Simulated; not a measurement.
The system is NaFeO2.

```xyz
4
Lattice="1.5090 0.8712 5.3371 -1.5090 0.8712 5.3371 0.0000 -1.7424 5.3371" Properties=species:S:1:pos:R:3 pbc="T T T"
Fe    0.0000    0.0000    8.0056
Na    0.0000    0.0000    0.0000
O     0.0000    0.0000    3.7604
O     0.0000    0.0000   12.2508
```

The cell is a database's computed one.

```yaml
Program: an electronic-structure code
Task: relaxation of cell and atoms
Functional: BLYP
Dispersion: D4
Potentials_or_basis: built-in PAW
Cutoff: "420 eV (not typed: the program's choice for these potentials)"
k_mesh: 10 × 10 × 10
Occupations: fermi-dirac, width 0.05 eV
Spin: collinear spin, ferromagnetic start
Starting_moments: "[3.0, 0.0, 0.0, 0.0] μB"
```

At the start: volume 10.52 Å³/atom.

Problem. Where does the relaxation end?

Solution. It ends after 8 steps and the volume is 10.86 Å³/atom (+3.2 %); space group R-3m (No. 166, to 0.05 Å); moment 4.86 μB per cell.

The path:
```
step  energy change (eV)  largest force (eV/Å)  volume (Å³)
   1              0.0000                0.3240        42.10
   2             -0.0134                0.1424        42.73
   3             -0.0155                0.0015        43.35
   4             -0.0155                0.0013        43.35
   5             -0.0217                0.0016        43.35
   6             -0.0215                0.0219        43.41
   7             -0.0214                0.0005        43.45
   8             -0.0218                0.0005        43.45
```

Final structure:
```
Fe Na O
1.0
     1.52628    0.88120    5.38400
    -1.52628    0.88120    5.38400
     0.00000   -1.76239    5.38400
Fe Na O
1 1 2
Direct
  0.50000 0.50000 0.50000
  0.00000 0.00000 0.00000
  0.23543 0.23543 0.23543
  0.76457 0.76457 0.76457
```

Caveat: the plane-wave basis is chosen anew once the cell has moved, so the energies of steps on either side of that aren't comparable; the pressure holds a Pulay correction of +0.7 GPa for the finite cutoff; a cell with one magnetic atom can't hold antiferromagnetic order, which such compounds often take; the PAW data sets come from PBE, with cores solved anew for the run's functional, which leaves a small shift of forces and pressure.

Cost: the BLYP+D4 cell relaxation behind this (4 atoms in its input) took 30 s (wall time) on 2 threads of Intel Xeon 6975P-C (Granite Rapids), with a peak memory of 0.54 GiB. The command was `dft run input.yaml --threads 2 --pin off --max-ram 5632MiB --backend cpu --events-out ev --progress --plain --runs-dir out`. The host was shared, so the time is rough. The program was a development build.
